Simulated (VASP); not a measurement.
Write the native input for VASP 6.6.1 that does the following.

| Property | Result |
| --- | --- |
| Task | G0W0 quasiparticle levels |
| Functional | PBE |
| Potentials or basis | VASP PAW PBE potentials, release 64 (Cu_GW, Cl_GW) |
| Cutoff | 500 eV |
| k mesh | 4 × 4 × 4 |
| Occupations | gaussian, width 0.01 eV |
| Spin | no spin polarisation |
| Cutoff of the response function | 150 |
| Frequency points | 64 |
| Empty bands | 162 |
| GW scheme | G0W0 |
| GW iterations | 1 |
| Valence bands in the BSE | 3 |
| Conduction bands in the BSE | 4 |
| Further INCAR settings | ALGO = BSE; EDIFF = 1e-08; NBANDS = 171 |

The system is CuCl.

```xyz
2
Lattice="1.9172 1.1069 3.0686 -1.9172 1.1069 3.0686 0.0000 -2.2137 3.0686" Properties=species:S:1:pos:R:3 pbc="T T T"
Cu    0.0000    0.0000    9.0887
Cl    0.0000    0.0000    2.2619
```

The cell is a database's computed one.

These files were run (other wordings do the same):

POSCAR

```
CuCl
1.0
    1.9171589926      1.1068722605      3.0685595079
   -1.9171589926      1.1068722605      3.0685595079
    0.0000000000     -2.2137445209      3.0685595079
Cu Cl
1 1
Direct
    0.9872940000      0.9872940000      0.9872940000
    0.2457060000      0.2457060000      0.2457060000
```

INCAR.step1

```
  PREC = Accurate
  ENCUT = 500
  EDIFF = 1E-8
  ISMEAR = 0
  SIGMA = 0.01
  LREAL = F
  LASPH = T
  NELM = 80
  ALGO = Normal
  LWAVE = T
  LCHARG = F
  GGA = PE
```

INCAR.step2

```
  PREC = Accurate
  ENCUT = 500
  EDIFF = 1E-8
  ISMEAR = 0
  SIGMA = 0.01
  LREAL = F
  LASPH = T
  NELM = 1
  ALGO = Exact
  LWAVE = T
  LCHARG = F
  GGA = PE
  NBANDS = 171
  LOPTICS = T
  ISTART = 1
```

INCAR.step3

```
  PREC = Accurate
  ENCUT = 500
  EDIFF = 1E-8
  ISMEAR = 0
  SIGMA = 0.01
  LREAL = F
  LASPH = T
  ALGO = EVGW0
  LWAVE = T
  LCHARG = F
  GGA = PE
  NELMGW = 1
  NBANDS = 171
  ENCUTGW = 150
  NOMEGA = 64
  PRECFOCK = Fast
  ISTART = 1
  NBANDSGW = 17
```

INCAR.step4

```
  PREC = Accurate
  ENCUT = 500
  EDIFF = 1E-8
  ISMEAR = 0
  SIGMA = 0.01
  LREAL = F
  LASPH = T
  ALGO = BSE
  LWAVE = F
  LCHARG = F
  GGA = PE
  NBANDS = 171
  ENCUTGW = 150
  NBANDSO = 3
  NBANDSV = 4
  ANTIRES = 0
  OMEGAMAX = 20
  PRECFOCK = Fast
  ISTART = 1
  NBSEEIG = 10
```

KPOINTS

```
regular mesh
0
Gamma
  4 4 4
```

Potentials or basis: VASP PAW PBE potentials, release 64 (Cu_GW, Cl_GW).

Launch:

```bash
$ cat potpaw_PBE.64/Cu_GW/POTCAR potpaw_PBE.64/Cl_GW/POTCAR > POTCAR
$ cp INCAR.step1 INCAR
$ mpirun -np 1 vasp_std > vasp.out
$ cp INCAR.step2 INCAR
$ mpirun -np 1 vasp_std > vasp.out
$ cp INCAR.step3 INCAR
$ mpirun -np 1 vasp_std > vasp.out
$ cp INCAR.step4 INCAR
$ mpirun -np 1 vasp_std > vasp.out
```

It gave:

* Band gap on the k mesh, mean-field level: 0.54 eV, direct
* Quasiparticle gap: 1.61 eV
* Least direct quasiparticle gap: 1.61 eV

Caveat: the k mesh is coarse (spacing up to 0.50 Å⁻¹), so the values aren't converged; bands, screening cutoff and mesh are small and nothing is extrapolated, so the quasiparticle values aren't converged.

It took 3.9 min on 1 thread of Intel(R) Xeon(R) Platinum 8488C (Sapphire Rapids), on a shared host, peak memory 0.47 GiB.
